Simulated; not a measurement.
# ScAl under strain

Theory: DFT r2SCAN, scalar-relativistic, plane waves, PAW. Run with 500 eV cutoff, 16×16×16 k-mesh, Gaussian smearing of 0.10 eV, no spin polarisation.

Reference structure (relaxed):

```
Sc Al
1.0
     3.36910    0.00000    0.00000
     0.00000    3.36910    0.00000
     0.00000    0.00000    3.36910
Sc Al
1 1
Direct
  0.50000 0.50000 0.50000
  0.00000 0.00000 0.00000
```

Deformation: uniaxial strain along c, with the lengths of a and b and the atoms relaxed and the angles held, all within the symmetry that the strain leaves. Energies are extrapolated to zero smearing. Stress is positive in compression, on the Cartesian axes of the cell above.

Strains computed: -6.0, -4.0, -2.0, +2.0, +4.0, +6.0 %.

**Question.** At which strain does the energy stand 2.9 meV/atom over the relaxed crystal with σxx = -0.01, σyy = -0.01, σzz = -0.99 GPa?

**Answer.** +4.0 %.

Cost: 7 of the runs behind this (inputs of 2 atoms) took 20 s to 4.3 min of wall time each (median 3.1 min), on one thread of Intel Xeon at 2.5 GHz (Skylake/Cascade Lake). The hosts were shared with other jobs. The program was a development build.
